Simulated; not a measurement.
**Ti4O5: how settings move the results**

One table from this session's results is given with a row withheld; the runs are named, their logs left out.

Method: DFT PBE, scalar-relativistic, plane waves, PAW.

1 further run of the same task is left out (set aside as unsound or not needed).

**The structure to begin with**

The structure is tetragonal, space group I4/m (No. 87). The conventional cell has a = 6.612 Å, b = 6.612 Å, c = 4.151 Å, α = 90.00°, β = 90.00°, γ = 90.00°. Around Ti (site symmetry m) lie 6 O at 2.01 to 2.14 Å. O (site symmetry m) is surrounded by 5 Ti at 2.08 to 2.14 Å. Around O (site symmetry 4/m) lie 4 Ti at 2.01 Å.

Structure file:

```
CELL_PARAMETERS angstrom
-3.30617 3.30617 2.07529
3.30617 -3.30617 2.07529
3.30617 3.30617 -2.07529
ATOMIC_POSITIONS crystal
Ti 0.60870 0.21655 0.82525
Ti 0.21655 0.39130 0.60785
Ti 0.78345 0.60870 0.39215
Ti 0.39130 0.78345 0.17475
O 0.90887 0.31075 0.21962
O 0.31075 0.09113 0.40188
O 0.68925 0.90887 0.59812
O 0.09113 0.68925 0.78038
O 0.50000 0.50000 0.00000
```

The structure comes from the Materials Project (structure only); it is used as listed.

**The base input**

File input.yaml:

```yaml
crystal:
  lattice:
    - [-3.3061679222, 3.3061679222, 2.0752854791]
    - [3.3061679222, -3.3061679222, 2.0752854791]
    - [3.3061679222, 3.3061679222, -2.0752854791]
  atoms:
    - { symbol: Ti, position: [0.60869752, 0.21654752, 0.82524503] }
    - { symbol: Ti, position: [0.21654752, 0.39130248, 0.60785] }
    - { symbol: Ti, position: [0.78345248, 0.60869752, 0.39215] }
    - { symbol: Ti, position: [0.39130248, 0.78345248, 0.17475497] }
    - { symbol: O, position: [0.90887014, 0.31074964, 0.21961978] }
    - { symbol: O, position: [0.31074964, 0.09112985, 0.40187949] }
    - { symbol: O, position: [0.68925036, 0.90887014, 0.59812051] }
    - { symbol: O, position: [0.09112985, 0.68925036, 0.78038022] }
    - { symbol: O, position: [0.5, 0.5, 0.0] }
basis:
  ecutwfc: 420
kpoints:
  mp_grid: { grid: [10, 10, 10] }
hamiltonian:
  xc: pbe
scf:
  occupations: { method: gaussian, width: 0.1 }
output:
  forces: true
  stress: true
  eigenvalues: true
  populations: true
  write_density: true
  write_potential: true
  elf: true
  volumetric_format: npy
```

It was run beforehand and gave: -1427.5315 eV/atom at zero smearing, pressure 2.58 GPa, largest force 0.119 eV/Å, no gap on the mesh, in 6 SCF cycles and 29 s.

Set-up of the first run:

File input.yaml:

```yaml
crystal:
  lattice:
    - [-3.3061679222, 3.3061679222, 2.0752854791]
    - [3.3061679222, -3.3061679222, 2.0752854791]
    - [3.3061679222, 3.3061679222, -2.0752854791]
  atoms:
    - { symbol: Ti, position: [0.6086975175, 0.2165475175, 0.825245035] }
    - { symbol: Ti, position: [0.2165475175, 0.3913024825, 0.60785] }
    - { symbol: Ti, position: [0.7834524825, 0.6086975175, 0.39215] }
    - { symbol: Ti, position: [0.3913024825, 0.7834524825, 0.174754965] }
    - { symbol: O, position: [0.908870145, 0.3107496375, 0.2196197825] }
    - { symbol: O, position: [0.3107496375, 0.091129855, 0.4018794925] }
    - { symbol: O, position: [0.6892503625, 0.908870145, 0.5981205075] }
    - { symbol: O, position: [0.091129855, 0.6892503625, 0.7803802175] }
    - { symbol: O, position: [0.5, 0.5, 0.0] }
basis:
  ecutwfc: 420
kpoints:
  mp_grid: { grid: [1, 1, 1] }
hamiltonian:
  xc: pbe
scf:
  occupations: { method: gaussian, width: 0.1 }
output:
  forces: true
  stress: true
  eigenvalues: true
```

Launch:

```bash
> dft run input.yaml --threads 2 --pin off --max-ram 5120MiB --backend cpu --events-out ev --progress --plain --runs-dir out
```

Among the steps run: K-point mesh: 1×1×1; K-point mesh: 2×2×2; K-point mesh: 4×4×4; K-point mesh: 6×6×6; K-point mesh: 8×8×8; K-point mesh: 12×12×12; K-point mesh: 14×14×14; K-point mesh set to 16×16×16.

One of the session's tables, all rows but one given; the rest of the session is left out.

It belongs to the step «What the k-point mesh changes». 

| mesh | ΔE (meV/atom) | pressure (GPa) | largest change of a force component (eV/Å) |
| --- | --- | --- | --- |
| 1×1×1 | 816 | 18.58 | 2.394 |
| 2×2×2 | 68.3 | 3.88 | 0.412 |
| 4×4×4 | -3.63 | 2.44 | 0.099 |
| 6×6×6 | -3.17 | 2.50 | 0.063 |
| 8×8×8 | ? | ? | ? |
| 10×10×10 | 0.06 | 2.58 | 0.012 |
| 12×12×12 | -0.42 | 2.57 | 0.006 |
| 14×14×14 | -0.26 | 2.57 | 0.004 |
| 16×16×16 | 0.00 | 2.58 | 0.000 |

**Question.** Estimate the row for 8×8×8.

The run gave: ΔE (meV/atom): 0.41; pressure (GPa): 2.60; largest change of a force component (eV/Å): 0.014. In the column «ΔE (meV/atom)» it lies between 10×10×10 (0.06) and 2×2×2 (68.3).

To keep in mind: The error changes sign along the series, since a k mesh isn't variational, and a metal needs dense meshes to resolve its Fermi surface. Spin polarisation is off in the runs that give these values; a magnetic solution could lie lower.

Run times: 9 of the runs behind this (PBE single point; inputs of 9 atoms) needed 0.95 to 75 s of wall time each (median 8.4 s), on 2 threads of Intel Xeon at 2.5 GHz (Skylake/Cascade Lake) or Intel Xeon at 2.7 GHz. The hosts were shared, and the program was a development build.
